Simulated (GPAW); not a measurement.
Crystal: Ti3Sn.

```
CELL_PARAMETERS angstrom
4.15693 0.00000 0.00000
0.00000 4.15693 0.00000
0.00000 0.00000 4.15693
ATOMIC_POSITIONS crystal
Sn 0.00000 0.00000 0.00000
Ti 0.00000 0.50000 0.50000
Ti 0.50000 0.00000 0.50000
Ti 0.50000 0.50000 0.00000
```

Measurements of this composition are mostly on another form, of space group No. 194.

Base run:

- Program: GPAW 26.7.0
- Functional: LDA
- Potentials or basis: the program's PAW data sets (release 1.2.1) made for this functional
- Cutoff: 600 eV
- Basis: pw
- k mesh: 7 × 7 × 7
- Occupations: fermi-dirac, width 0.05 eV
- Spin: no spin polarisation

Its results: pressure -8.0 GPa.

Task: The run is repeated on the same cell with these changes: functional from LDA to PBEsol; potentials or basis from the program's PAW data sets (release 1.2.1) made for this functional to PAW data sets generated in the run's folder for this functional. What comes out?

Result: Pressure -4.1 GPa.

Wall time of the runs with 4 atoms in the input: LDA band structure, 2.5 min; PBEsol band structure, 2.6 min. They ran on one thread of Arm Neoverse V1. The times give a sense of scale, and aren't a controlled comparison. The hosts were shared, so the times are rough.
